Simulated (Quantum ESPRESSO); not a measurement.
# BAs (P1) in Quantum ESPRESSO: notebook

The runs below take BAs through relaxation of the atoms, single point, with PBEsol+D3, vdW-DF2.

Everything below comes from runs of Quantum ESPRESSO 7.5. Logs are shortened: lines on timing, memory, paths and dates and some standing lists are left out, and cuts for length are marked.

## 1. The crystal as given

The typed cell holds 2 atoms: a = 3.489 Å, b = 3.414 Å, c = 3.316 Å, α = 59.86°, β = 56.62°, γ = 54.93°.

## 2. Relaxation of the atoms, PBEsol+D3

pw.in reads:

```
&CONTROL
  calculation = 'relax'
  prefix = 'pwscf'
  outdir = './tmp'
  pseudo_dir = './pseudo'
  tprnfor = .true.
  disk_io = 'low'
  nstep = 40
  forc_conv_thr = 0.0004
  etot_conv_thr = 1d-05
/
&SYSTEM
  ibrav = 0
  nat = 2
  ntyp = 2
  ecutwfc = 70
  nbnd = 9
  input_dft = 'pbesol'
  occupations = 'smearing'
  smearing = 'mv'
  degauss = 0.00734986
  vdw_corr = 'grimme-d3'
  dftd3_version = 3
/
&ELECTRONS
  conv_thr = 4d-10
  electron_maxstep = 120
  mixing_beta = 0.5
/
&IONS
  ion_dynamics = 'bfgs'
/
ATOMIC_SPECIES
B     10.8100 B_ONCV_PBE-1.2.upf
As    74.9216 As_ONCV_PBE-1.2.upf
CELL_PARAMETERS angstrom
   0.1101138900    2.4164211600    2.5149654300
   2.2863706500    0.0913426500    2.5337366700
   2.2675759600    2.4163977200    0.1101373300
ATOMIC_POSITIONS angstrom
B      4.4771639510    2.4995774832    2.6422299238
As     3.5748280340    3.7012840343    3.8707736487
K_POINTS automatic
8 8 8 0 0 0
```

Potentials or basis: SG15 PBE 1.2.

On the command line:

```sh
> OMP_NUM_THREADS=1 pw.x -in pw.in > pw.out
```

pw.out:

```text
This program is part of the open-source Quantum ESPRESSO suite
     for quantum simulation of materials; please cite
         "P. Giannozzi et al., J. Phys.:Condens. Matter 21 395502 (2009);
         "P. Giannozzi et al., J. Phys.:Condens. Matter 29 465901 (2017);
         "P. Giannozzi et al., J. Chem. Phys. 152 154105 (2020);
     in publications or presentations arising from this work. More details at

     IMPORTANT: XC functional enforced from input :
     Exchange-correlation= PBESOL
                           (   1   4  10   8   0   0   0)
     Any further DFT definition will be discarded
     Please, verify this is what you really want

     G-vector sticks info
     --------------------
     sticks:   dense  smooth     PW     G-vecs:    dense   smooth      PW
     Sum         777     777    245                13869    13869    2525

     Using Slab Decomposition

     bravais-lattice index     =            0
     lattice parameter (alat)  =       6.5941  a.u.
     unit-cell volume          =     175.2918 (a.u.)^3
     number of atoms/cell      =            2
     number of atomic types    =            2
     number of electrons       =         8.00
     number of Kohn-Sham states=            9
     kinetic-energy cutoff     =      70.0000  Ry
     charge density cutoff     =     280.0000  Ry
     scf convergence threshold =      4.0E-10
     mixing beta               =       0.5000
     number of iterations used =            8  plain     mixing
     energy convergence thresh.=      1.0E-05
     force convergence thresh. =      4.0E-04
     Exchange-correlation= PBESOL
                           (   1   4  10   8   0   0   0)
     nstep                     =           40

     celldm(1)=   6.594106  celldm(2)=   0.000000  celldm(3)=   0.000000
     celldm(4)=   0.000000  celldm(5)=   0.000000  celldm(6)=   0.000000

     crystal axes: (cart. coord. in units of alat)
               a(1) = (   0.031556   0.692493   0.720734 )
               a(2) = (   0.655224   0.026177   0.726113 )
               a(3) = (   0.649837   0.692487   0.031563 )

     reciprocal axes: (cart. coord. in units 2 pi/alat)
               b(1) = ( -0.821122  0.737991  0.714352 )
               b(2) = (  0.780628 -0.764472  0.700339 )
               b(3) = (  0.791622  0.734971 -0.740832 )

     PseudoPot. # 1 for B  read from file:
     B_ONCV_PBE-1.2.upf
     Pseudo is Norm-conserving, Zval =  3.0
     Generated using ONCVPSP code by D. R. Hamann
     Using radial grid of  602 points,  4 beta functions with:
                l(1) =   0
                l(2) =   0
                l(3) =   1
                l(4) =   1

     PseudoPot. # 2 for As read from file:
     As_ONCV_PBE-1.2.upf
     Pseudo is Norm-conserving, Zval =  5.0
     Generated using ONCVPSP code by D. R. Hamann
     Using radial grid of  602 points,  6 beta functions with:
                l(1) =   0
                l(2) =   0
                l(3) =   1
                l(4) =   1
                l(5) =   2
                l(6) =   2

     atomic species   valence    mass     pseudopotential
     B                 3.00    10.81000     B ( 1.00)
     As                5.00    74.92160     As( 1.00)

     No symmetry found

   Cartesian axes

     site n.     atom                  positions (alat units)
         1        B      tau(   1) = (   1.2830569   0.7163240   0.7572051  )
         2        As     tau(   2) = (   1.0244672   1.0607067   1.1092787  )

     --------------------------------------------
     DFT-D3 Dispersion Correction (3-body terms):
     --------------------------------------------
       Reference C6 values for interpolation:

         atom   Coordination number   C6
         B          0.000           214.36
         B          0.971           150.74
         B          1.944           106.23
         B          2.913            62.89
         B          4.586            56.06
         As         0.000           525.90
         As         0.989           508.38
         As         1.979           482.50
         As         2.971           448.57

       Values used:

         atom   Coordination number  R0_AB[au]  C6      C8
         B          4.014            3.039     56.25   2241.28
         As         6.801            3.461    448.57  34550.01

         Molecular C6 ( Ry / a.u.^6 ) =       820.35

     number of k points=   260  Marzari-Vanderbilt smearing, width (Ry)=  0.0073

     Number of k-points >= 100: set verbosity='high' to print them.

     Dense  grid:    13869 G-vectors     FFT dimensions: (  36,  36,  36)

     Initial potential from superposition of free atoms

     starting charge       7.9509, renormalised to       8.0000
     Starting wfcs are random

     Self-consistent Calculation

     iteration #  1     ecut=    70.00 Ry     beta= 0.50
     Davidson diagonalization with overlap
     ethr =  1.00E-02,  avg # of iterations =  8.2

     total energy              =     -18.28929936 Ry
     estimated scf accuracy    <       0.15443097 Ry

     iteration #  2     ecut=    70.00 Ry     beta= 0.50
     Davidson diagonalization with overlap
     ethr =  1.93E-03,  avg # of iterations =  1.0

     total energy              =     -18.31557451 Ry
     estimated scf accuracy    <       0.00745384 Ry

     iteration #  3     ecut=    70.00 Ry     beta= 0.50
     Davidson diagonalization with overlap
     ethr =  9.32E-05,  avg # of iterations =  2.3

     total energy              =     -18.31599482 Ry
     estimated scf accuracy    <       0.00121174 Ry

     iteration #  4     ecut=    70.00 Ry     beta= 0.50
     Davidson diagonalization with overlap
     ethr =  1.51E-05,  avg # of iterations =  2.3

     total energy              =     -18.31607107 Ry
     estimated scf accuracy    <       0.00002583 Ry
[... 32 lines left out ...]
!    total energy              =     -18.31607563 Ry
     estimated scf accuracy    <          5.9E-11 Ry
     smearing contrib. (-TS)   =       0.00002948 Ry
     internal energy E=F+TS    =     -18.31610511 Ry

     The total energy is F=E-TS. E is the sum of the following terms:
     one-electron contribution =       6.23020883 Ry
     hartree contribution      =       1.14592253 Ry
     xc contribution           =      -5.39001524 Ry
     ewald contribution        =     -20.28182914 Ry
     DFT-D3 Dispersion         =      -0.02039209 Ry

     convergence has been achieved in   8 iterations

     Forces acting on atoms (cartesian axes, Ry/au):

     atom    1 type  1   force =     0.08353393   -0.01365746   -0.01853666
     atom    2 type  2   force =    -0.08353393    0.01365746    0.01853666

     Total force =     0.122540     Total SCF correction =     0.000001

     BFGS Geometry Optimization
     Energy error            =      1.5E-02 Ry
     Gradient error          =      8.4E-02 Ry/Bohr

     number of scf cycles    =   1
     number of bfgs steps    =   0

     energy             new  =     -18.3160756255 Ry

     new trust radius        =       0.0866490165 bohr
     new conv_thr            =       0.0000000004 Ry

ATOMIC_POSITIONS (angstrom)
B                4.5213682048        2.4923502678        2.6324207435
As               3.5306237802        3.7085112497        3.8805828290

     NEW-OLD atomic charge density approx. for the potential

     Self-consistent Calculation

     iteration #  1     ecut=    70.00 Ry     beta= 0.50
     Davidson diagonalization with overlap
     ethr =  1.00E-06,  avg # of iterations =  7.7

     total energy              =     -18.32605279 Ry
     estimated scf accuracy    <       0.00058199 Ry

     iteration #  2     ecut=    70.00 Ry     beta= 0.50
     Davidson diagonalization with overlap
     ethr =  7.27E-06,  avg # of iterations =  1.0

     total energy              =     -18.32608125 Ry
     estimated scf accuracy    <       0.00005951 Ry
[... 145 lines left out ...]
     energy             old  =     -18.3260873711 Ry
     energy             new  =     -18.3274265492 Ry

     CASE: energy            _new < energy            _old

     new trust radius        =       0.0037965081 bohr
     new conv_thr            =            2.4E-11 Ry

ATOMIC_POSITIONS (angstrom)
B                4.5444221878        2.4938223415        2.6341123481
As               3.5075697972        3.7070391760        3.8788912244

     NEW-OLD atomic charge density approx. for the potential

     Self-consistent Calculation

     iteration #  1     ecut=    70.00 Ry     beta= 0.50
     Davidson diagonalization with overlap
     ethr =  1.00E-06,  avg # of iterations =  2.4

     Threshold (ethr) on eigenvalues was too large:
     Diagonalizing with lowered threshold

     Davidson diagonalization with overlap
     ethr =  1.17E-08,  avg # of iterations =  1.8

     total energy              =     -18.32743957 Ry
     estimated scf accuracy    <       0.00000100 Ry

     iteration #  2     ecut=    70.00 Ry     beta= 0.50
     Davidson diagonalization with overlap
     ethr =  1.25E-08,  avg # of iterations =  1.0

     total energy              =     -18.32743961 Ry
     estimated scf accuracy    <       0.00000012 Ry

     iteration #  3     ecut=    70.00 Ry     beta= 0.50
     Davidson diagonalization with overlap
     ethr =  1.52E-09,  avg # of iterations =  1.2

     total energy              =     -18.32743962 Ry
     estimated scf accuracy    <          5.1E-09 Ry

     iteration #  4     ecut=    70.00 Ry     beta= 0.50
     Davidson diagonalization with overlap
     ethr =  6.31E-11,  avg # of iterations =  1.3

     total energy              =     -18.32743962 Ry
     estimated scf accuracy    <          4.1E-11 Ry

     iteration #  5     ecut=    70.00 Ry     beta= 0.50
     Davidson diagonalization with overlap
     ethr =  5.18E-13,  avg # of iterations =  2.6
[... 33 lines left out ...]
     energy             old  =     -18.3274265492 Ry
     energy             new  =     -18.3274396243 Ry

     CASE: energy            _new < energy            _old

     new trust radius        =       0.0009315298 bohr
     new conv_thr            =            5.2E-12 Ry

ATOMIC_POSITIONS (angstrom)
B                4.5444288025        2.4940151040        2.6345659923
As               3.5075631825        3.7068464135        3.8784375802

     NEW-OLD atomic charge density approx. for the potential

     Self-consistent Calculation

     iteration #  1     ecut=    70.00 Ry     beta= 0.50
     Davidson diagonalization with overlap
     ethr =  1.00E-06,  avg # of iterations =  1.4

     Threshold (ethr) on eigenvalues was too large:
     Diagonalizing with lowered threshold

     Davidson diagonalization with overlap
     ethr =  6.49E-10,  avg # of iterations =  3.0

     total energy              =     -18.32744051 Ry
     estimated scf accuracy    <       0.00000009 Ry

     iteration #  2     ecut=    70.00 Ry     beta= 0.50
     Davidson diagonalization with overlap
     ethr =  1.08E-09,  avg # of iterations =  1.0

     total energy              =     -18.32744051 Ry
     estimated scf accuracy    <          9.2E-09 Ry

     iteration #  3     ecut=    70.00 Ry     beta= 0.50
     Davidson diagonalization with overlap
     ethr =  1.15E-10,  avg # of iterations =  1.1

     total energy              =     -18.32744051 Ry
     estimated scf accuracy    <          4.3E-10 Ry

     iteration #  4     ecut=    70.00 Ry     beta= 0.50
     Davidson diagonalization with overlap
     ethr =  5.38E-12,  avg # of iterations =  1.2

     total energy              =     -18.32744051 Ry
     estimated scf accuracy    <          1.2E-11 Ry

     iteration #  5     ecut=    70.00 Ry     beta= 0.50
     Davidson diagonalization with overlap
     ethr =  1.45E-13,  avg # of iterations =  2.0
[... 7 lines left out ...]
!    total energy              =     -18.32744051 Ry
     estimated scf accuracy    <          2.4E-13 Ry
     smearing contrib. (-TS)   =      -0.00000424 Ry
     internal energy E=F+TS    =     -18.32743628 Ry

     The total energy is F=E-TS. E is the sum of the following terms:
     one-electron contribution =       6.19929801 Ry
     hartree contribution      =       1.16513204 Ry
     xc contribution           =      -5.39563857 Ry
     ewald contribution        =     -20.27576586 Ry
     DFT-D3 Dispersion         =      -0.02046189 Ry

     convergence has been achieved in   5 iterations

     Forces acting on atoms (cartesian axes, Ry/au):

     atom    1 type  1   force =     0.00009511    0.00011094    0.00014049
     atom    2 type  2   force =    -0.00009511   -0.00011094   -0.00014049

     Total force =     0.000287     Total SCF correction =     0.000000
     Energy error            =      8.9E-07 Ry
     Gradient error          =      1.4E-04 Ry/Bohr

     bfgs converged in   5 scf cycles and   4 bfgs steps
     (criteria: energy <  1.0E-05 Ry, force <  4.0E-04 Ry/Bohr)

     End of BFGS Geometry Optimization

     Final energy             =     -18.3274405145 Ry

Begin final coordinates

ATOMIC_POSITIONS (angstrom)
B                4.5444288025        2.4940151040        2.6345659923
As               3.5075631825        3.7068464135        3.8784375802
End final coordinates

=------------------------------------------------------------------------------=
   JOB DONE.
=------------------------------------------------------------------------------=
```

It took 2.3 min on 1 thread of Intel Xeon Platinum 8488C (Sapphire Rapids), shared host; peak memory 0.11 GiB.

Results:

| Item | Value |
| --- | --- |
| Free energy | -249.3575 eV |
| Energy gained by relaxing | 77.3 meV/atom |
| Ionic steps | 5 |
| Largest force after relaxing | 0.005 eV/Å |
| Band gap on the k mesh | none (metal or under the smearing width) |

Forces in eV/Å, atoms in the order of the input:
```
B    0.002  0.003  0.004
As  -0.002 -0.003 -0.004
```

The path:
```
step  energy change (eV)  largest force (eV/Å)
   1              0.0000                2.2278
   2             -0.1362                0.7712
   3             -0.1544                0.0822
   4             -0.1546                0.0202
   5             -0.1546                0.0052
```

Final structure:
```xyz
2
Lattice="0.1101 2.4164 2.5150 2.2864 0.0913 2.5337 2.2676 2.4164 0.1101" Properties=species:S:1:pos:R:3 pbc="T T T"
B     4.5444    2.4940    2.6346
As    3.5076    3.7068    3.8784
```

Caveat: the potentials were made for another functional, which shifts forces and pressure.

(Continued in part 2 of 2.)
